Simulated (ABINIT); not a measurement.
The system is MnSe.

```
CELL_PARAMETERS angstrom
0.00000 2.73429 2.73429
2.73429 0.00000 2.73429
2.73429 2.73429 0.00000
ATOMIC_POSITIONS crystal
Se 0.50000 0.50000 0.50000
Mn 0.00000 0.00000 0.00000
```

The cell is a database's computed one.

Base run:

```yaml
Program: ABINIT 10.8.3 (patched build)
Functional: LDA
Potentials_or_basis: PseudoDojo NC SR LDA v0.4.1 standard
Cutoff: 1252 eV
k_mesh: 6 × 6 × 6
Occupations: fermi-dirac, width 0.05 eV
Spin: collinear spin, ferromagnetic start
Starting_moments: "[0.0, 4.0] μB"
```

Its results: pressure -10.0 GPa; net moment 4.56 μB per cell; site moments Se +0.07; Mn +3.93 μB.

Question: The run is repeated on the same cell with these changes: k mesh from 6 × 6 × 6 to 6 × 6 × 6, with 4 shifts. What comes out?

Answer: Pressure -8.9 GPa; net moment 4.68 μB per cell; site moments Se +0.09; Mn +3.99 μB.

Caveats: a cell with one magnetic atom can't hold antiferromagnetic order, which such compounds often take.

Not every run made on this cell is shown here.

Of two timed runs behind this (inputs of 2 atoms), the shorter took 3.6 min of wall time and the longer 14 min, on one thread of AMD EPYC 7R43 (Zen 3). Of these: LDA single point, 3.6 min. The hosts were shared, so the times are rough.
